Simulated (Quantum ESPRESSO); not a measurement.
LaS:

```
La S
1.0
     0.00000    2.92700    2.92700
     2.92700    0.00000    2.92700
     2.92700    2.92700    0.00000
La S
1 1
Direct
  0.00000 0.00000 0.00000
  0.50000 0.50000 0.50000
```

Base run:

```yaml
Program: Quantum ESPRESSO 7.5
Functional: PBEsol
Potentials_or_basis: GBRV 1.5 PBEsol
Cutoff: 612 eV
Density_cutoff: 4898 eV
k_mesh: 8 × 8 × 8
Occupations: fermi-dirac, width 0.05 eV
Spin: no spin polarisation
```

Its results: band gap on the k mesh none (metal or under the smearing width); pressure -2.1 GPa.

Task: The run is repeated on the same cell with these changes: functional from PBEsol to LDA; potentials or basis from GBRV 1.5 PBEsol to GBRV 1.5 LDA. What comes out?

Result: Band gap on the k mesh none (metal or under the smearing width); pressure -3.8 GPa.

Caveats: some levels on the path didn't converge; spin-orbit coupling is left out, which moves the levels of the heavy elements.

Wall time of the runs with 2 atoms in the input: PBEsol band structure, 51 s; LDA band structure, 66 s. They ran on 2 MPI ranks of Arm Neoverse V2. Each time covers all that its run computed. The hosts were shared, so the times are rough.
